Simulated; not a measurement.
**Deforming ZrHg**

```yaml
crystal:
  lattice:
    - [3.14700, 0.00000, 0.00000]
    - [0.00000, 3.14700, 0.00000]
    - [0.00000, 0.00000, 4.17000]
  atoms:
    - { symbol: Zr, position: [0.50000, 0.50000, 0.50000] }
    - { symbol: Hg, position: [0.00000, 0.00000, 0.00000] }
```

Atoms are numbered in the order listed.

The cell is COD entry 1522699, as deposited and not checked against the literature; nothing was relaxed.

Spin–orbit coupling is left out, though it moves levels of the heavy atoms by tenths of an eV or more.

Level of theory: DFT, PBEsol, PAW with the program's default frozen-core files, scalar-relativistic.

The runs use a Γ-centred 13×13×10 k mesh, Fermi–Dirac smearing of 0.03 eV, cutoff 420 eV, no spin polarisation; the PAW files were made with PBE, and the program remakes their frozen cores for this functional.

The unchanged cell is at -0.64 GPa.

In a metal, stresses and small energies carry noise from the k mesh.

x, y and z are the Cartesian axes of the cell as listed; fractional coordinates follow a strain, and an engineering shear is twice the off-diagonal strain component.

(1) With this change (equal xy, yz and zx engineering shear strains of -2 %), what becomes of the energy and stress?

(2) With this change (equal xy, yz and zx engineering shear strains of -1 %), what becomes of the energy and stress?

(3) With this change (equal xy, yz and zx engineering shear strains of +1 %), what becomes of the energy and stress?

(4) With this change (equal xy, yz and zx engineering shear strains of +2 %), what becomes of the energy and stress?

## Answers

(1) Energy change +4.8 meV/atom; stress change (xx, yy, zz, yz, xz, xy) 0.12, 0.12, 0.20, 1.58, 1.58, 0.64 GPa, compression positive.

(2) Energy change +1.2 meV/atom; stress change (xx, yy, zz, yz, xz, xy) 0.03, 0.03, 0.06, 0.77, 0.77, 0.28 GPa, compression positive.

(3) Energy change +1.1 meV/atom; stress change (xx, yy, zz, yz, xz, xy) 0.02, 0.02, 0.06, -0.73, -0.73, -0.25 GPa, compression positive.

(4) Energy change +4.3 meV/atom; stress change (xx, yy, zz, yz, xz, xy) 0.11, 0.11, 0.20, -1.44, -1.44, -0.50 GPa, compression positive.

Time and hardware: 5 timed runs behind this (inputs of 2 atoms) took 19 to 26 s of wall time each (median 19 s), on one thread of Arm Neoverse V1 or Intel Xeon Platinum 8259CL (Skylake/Cascade Lake). Launch command: `dft run input.yaml --threads 1 --pin off --max-ram 3072MiB --backend cpu --events-out ev --progress --plain --runs-dir out`. The hosts were shared, so the times are rough. The program was a development build.
